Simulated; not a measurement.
Ga2Ge4Pb3O14 — ¹⁷O nuclear quadrupole resonance

Cell: a Materials Project structure (computed, not necessarily an observed phase).

Space group P321 (No. 150); a = 8.5416, c = 5.0110 Å, γ = 120.00°.

```
site  Wyckoff  site symmetry       x       y       z
  Ga       2d            3..  0.6667  0.3333  0.4952
 Ge3       3f            .2.  0.2454  0.0000  0.5000
 Ge4       1a            32.  0.0000  0.0000  0.0000
  Pb       3e            .2.  0.5791  0.0000  0.0000
 O10       2d            3..  0.6667  0.3333  0.8526
 O11       6g              1  0.5528  0.7146  0.6651
 O13       6g              1  0.7924  0.9097  0.2326
```

One atom of each set is listed.

The numbers come from a DFT calculation (r2SCAN, plane waves and PAW, scalar-relativistic, 500 eV cutoff, Γ-centred 3×3×5 k-points, Fermi–Dirac smearing 0.02 eV).

¹⁷O: I = 5/2, Q = -25.58 mb (year-2017 value). Static lattice, zero field.

Q: Predict the zero-field ¹⁷O lines of each site.

A: For I = 5/2 and η = 0 the lines are 3|C_Q|/20 and twice that; η pulls their ratio below 2. At large η the states mix, and weaker lines appear at sums of the main ones; lines under 5 % of the strongest are left out.

```
site  atoms  V_zz (10²¹ V/m²)  C_Q (MHz)     η  line frequencies (MHz)
 O10      2              5.28      -3.27  0.00            0.490, 0.980
 O11      6              9.08      -5.62  0.31             0.926, 1.66
 O13      6             10.91      -6.75  0.80        1.56, 1.84, 3.40
```

An axis of threefold or higher order runs through O10, so V_zz lies along it and η is zero. At O11 V_zz runs parallel to the line that joins its two neighbours (within 12°).

At this cell the r2SCAN pressure is -6 GPa, so with r2SCAN the cell would shrink if it were relaxed. The entry's cell may itself be off. The largest force is 0.4 eV/Å, so the atoms aren't at the calculated equilibrium and relaxing them would move these values.

Run time: the run behind this (23 atoms in its input) took 3.1 min on one thread of Arm Neoverse V1. Launch command: `dft run input.yaml --threads 1 --pin off --max-ram 2560MiB --backend cpu --events-out ev --progress --plain --runs-dir out`. The host was shared, and the program was a development build.
